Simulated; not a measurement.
**VO$_{2}$: strain energy, fitted**

VO$_{2}$, P4_2/mnm, a = 4.536 Å, c = 2.802 Å. The compound has several low-lying forms, and this is one of them. The program: PBEsol, PAW, 420 eV, Γ-centred 8×8×12 mesh on 6 atoms, Gaussian smearing 0.10 eV; collinear spin, largest moment 0.8 μB. Series: shear of c along a, cell held, atoms relaxed; x is the strain in per cent (engineering shear). y is the free energy over the unstrained cell, V0 = 9.609 Å³/atom. Symmetry makes y even in x.

```tsv
x (%)	y (meV/atom)
0.0	0.00
1.5	0.93
3.0	?
4.5	8.21
6.0	14.56
9.0	32.60
```

Task: Fit y = c2 x² + c4 x⁴ to the other rows, turn c2 into a modulus, and predict the missing energy.

Result: Least squares on the rows shown. y = 0.40623 x² − 4.6521×10⁻⁵ x⁴. In eV per unit strain² c2 is 4.062; this is the shear stiffness (E = ½ C V0 γ²): 2 × 4.062 × 160.2 / (9.609) = 135 GPa. At x = 3.0 the fit asked for gives 3.65 meV/atom. The run gave 3.65 meV/atom, the same to the digits shown.

Moments started parallel, and an antiferromagnetic order may lie lower.

Wall-clock times with 6 atoms in the input, where recorded: PBEsol single point, 10 s; PBEsol relaxation (5 runs), 58 to 78 s each. They ran on one thread of AMD EPYC 9R45 (Zen 5). Each time covers all that its run computed. The hosts were shared, and the program was a development build.
